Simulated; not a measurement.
## HfIr$_{3}$ under pressure: fit and missing row

HfIr$_{3}$, Pm-3m, a = 3.924 Å. The structure is a COD entry; whether it is the stable form wasn't checked. The program: PBEsol, PAW, 420 eV, Γ-centred 12×12×12 mesh on 4 atoms, Gaussian smearing 0.10 eV; no spin polarisation. Cell and atoms are relaxed at each pressure, and no other structure is tried, so the rows at high pressure may lie past a change of phase.

| V (Å³/atom) | P (GPa) |
| --- | --- |
| ? | 59.96 |
| 13.927 | 29.99 |
| 14.449 | 15.00 |
| 14.734 | 8.00 |
| 14.958 | 2.99 |
| 15.101 | 0.00 |
| 15.252 | -2.97 |

Take V0 = 15.101 Å³/atom, fit the third-order Birch–Murnaghan form to the other rows, and predict the missing volume.

With the Eulerian strain f = ½[(V0/V)^(2/3) − 1] and y = P/[3f(1 + 2f)^(5/2)], the form is the line y = B0 + 1.5 B0 (B0′ − 4) f. Rows (f, y): 0.02772, 315.1; 0.01493, 311.1; 0.00827, 309.5; 0.00318, 308.5; -0.00331, 304.1. Means f = 0.01016, y = 309.66; Σ(Δf)² = 0.0005648, ΣΔfΔy = 0.1857; the slope is their ratio. y = 306.3 + 328.7 f GPa, so B0 = 306.3 GPa and B0′ = 4 + 2 × (328.7)/(3 × 306.3) = 4.72. P = 59.96 GPa is met at f = 0.04906 (y = 322.43), so V = V0 (1 + 2f)^(−3/2) = 13.123 Å³/atom. The run gave 13.117 Å³/atom, so the fit is 0.006 Å³/atom too high, a small miss on the scale of the series. The form still works here, 91 % of the fitted range beyond its end.

Spin–orbit coupling is left out, which can shift energies with elements as heavy as these.

Time and hardware: 7 of the runs behind this (inputs of 4 atoms) took 41 to 60 s of wall time each (median 43 s), on one thread of Arm Neoverse V2. For example: PBEsol cell relaxation, 50 s. Launch command: `dft run input.yaml --threads 1 --pin off --max-ram 2560MiB --backend cpu --events-out ev --progress --plain --runs-dir out`. The hosts were shared, so the times are rough. The program was a development build.
